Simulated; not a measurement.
# EuIn2Au: Au vacancy

All numbers are calculated (PBEsol, collinear spin, no spin-orbit coupling; PAW set soft_2, 420 eV, k-mesh 3×3×3), not measured.

The relaxed host crystal (no gap at this level of theory):

```
Eu In Au
1.0
     2.31670   -5.46773    0.00000
     2.31670    5.46773    0.00000
     0.00000    0.00000    7.44739
Eu In Au
2 4 2
Direct
  0.92126 0.07874 0.75000
  0.07874 0.92126 0.25000
  0.63408 0.36592 0.55025
  0.36592 0.63408 0.05025
  0.36592 0.63408 0.44975
  0.63408 0.36592 0.94975
  0.20816 0.79184 0.75000
  0.79184 0.20816 0.25000
```

Supercell of 24 atoms, rows of the matrix [[-1,-1,1],[-2,-1,0],[-1,-2,0]] times the cell vectors; Au vacancy at (0.208, 0.792, 0.750) in fractions of the cell above. Atoms are relaxed at the host's cell, from a start shaken by 0.05 Å near the defect. The cell loses 1 of its 6 Au, so this is a heavily defective crystal.

Problem. How does the lattice relax around the defect?

Solution. Distances from the empty Au site (Å), by shell of the perfect crystal:

```csv
shell,perfect crystal,"relaxed, charge 0"
6 In,2.85 (2.82 to 2.87),2.74 (2.62 to 2.81)
1 Eu,3.14,2.98
2 Eu,3.29,3.32
```

```json
{"charge": "0", "moment of the cell (μB)": "42.47", "gap of the cell on the mesh (eV)": "0.00"}
```

At charge 0 the unpaired electrons sit on atoms with moments (μB): 6 Eu of 6.76 to 6.83.

Formation energy of the neutral defect: 1.81 eV, taking atoms from and to the elements' standard states (no corrections for gases), so it belongs to those chemical potentials alone.

Relaxed cell at charge 0:

```
EuIn2Au V_Au charge 0
1.0
    -4.6334    0.0000    7.4474
    -6.9501    5.4677    0.0000
    -6.9501   -5.4677    0.0000
Eu In Au
6 12 5
Direct
  0.7491 0.8145 0.6874
  0.7510 0.4948 0.3425
  0.7471 0.1591 0.0071
  0.2391 0.8452 0.9985
  0.2589 0.5035 0.6568
  0.2490 0.1732 0.3288
  0.5509 0.1835 0.4460
  0.5527 0.8418 0.1186
  0.5530 0.5163 0.7920
  0.0553 0.6126 0.3535
  0.0349 0.3062 0.0042
  0.0489 0.9502 0.6840
  0.4636 0.4979 0.1949
  0.4432 0.1486 0.8886
  0.4494 0.8181 0.5514
  0.9473 0.0555 0.3189
  0.9452 0.7094 0.9859
  0.9454 0.3830 0.6606
  0.7437 0.2050 0.6297
  0.7548 0.8719 0.2971
  0.2518 0.1258 0.7066
  0.2467 0.7950 0.3759
  0.2492 0.4585 0.0432
```

Caveats: 4f shell without a U, which puts 4f levels too near the Fermi level; open f or d shells may hold a state above the lowest; small supercell, so energies and levels can be off by tenths of an eV; one random start near the defect, so other minima are possible.

Wall times, where recorded: PBEsol single point (24 atoms), 94 s; PBEsol cell relaxation (8 atoms), 2.8 min; PBEsol relaxation (23 atoms), 25 min. They ran on 8 threads of Arm Neoverse V1. Launch command: `dft run input.yaml --threads 8 --pin off --max-ram 14336MiB --backend cpu --events-out ev --progress --plain --runs-dir out`. The times give a sense of scale, and aren't a controlled comparison. The machines were shared, so the times are rough. The program was a development build.
